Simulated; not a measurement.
Write the native input for the program that does the following.

| Quantity | Value |
| --- | --- |
| Task | relaxation of cell and atoms |
| Functional | PBE |
| Potentials or basis | built-in PAW |
| Cutoff | 420 eV (not typed: the program's choice for these potentials) |
| k mesh | 10 × 10 × 10 |
| Occupations | fermi-dirac, width 0.05 eV |
| Spin | no spin polarisation |

The system is SiC (Moissanite 3C).

```xyz
2
Lattice="0.0000 2.1790 2.1790 2.1790 0.0000 2.1790 2.1790 2.1790 0.0000" Properties=species:S:1:pos:R:3 pbc="T T T"
Si    0.0000    0.0000    0.0000
C     3.2685    3.2685    3.2685
```

One way to write it, as run:

input.yaml

```yaml
crystal:
  lattice:
    - [0.0, 2.179, 2.179]
    - [2.179, 0.0, 2.179]
    - [2.179, 2.179, 0.0]
  atoms:
    - { symbol: Si, position: [0.0, 0.0, 0.0] }
    - { symbol: C, position: [0.75, 0.75, 0.75] }
hamiltonian:
  xc: pbe
  pseudopotentials: { kind: paw }
kpoints:
  mp_grid: { grid: [10, 10, 10] }
scf:
  occupations: { method: fermi_dirac, width: 0.05 }
output:
  forces: true
  stress: true
  eigenvalues: true
  write_density: true
  write_potential: true
  elf: true
  volumetric_format: npy
relax:
  f_tol: 0.01
  max_steps: 40
  cell: { stress_tol: 0.05 }
```

Potentials or basis: built-in PAW.

The run is started by

```bash
$ dft run input.yaml --threads 2 --pin off --max-ram 5632MiB --backend cpu --events-out ev --progress --plain --runs-dir out
```

It gave:

| Property | Result |
| --- | --- |
| Relaxed volume | 10.50 Å³/atom |
| Relaxed cell | a = 3.097 Å, b = 3.097 Å, c = 3.097 Å, α = 60.00°, β = 60.00°, γ = 60.00° |
| Space group after relaxing (to 0.05 Å) | F-43m (No. 216) |
| Energy gained by relaxing | 1.6 meV/atom |
| Ionic steps | 6 |
| Pressure after relaxing | 0.0 GPa |
| Band gap on the k mesh | 1.37 eV, indirect (least direct gap 4.53 eV) |

Caveat: the plane-wave basis is chosen anew once the cell has moved, so the energies of steps on either side of that aren't comparable.

It took 3.5 s on 2 threads of Arm Neoverse V2 (shared host), peak memory 0.27 GiB.
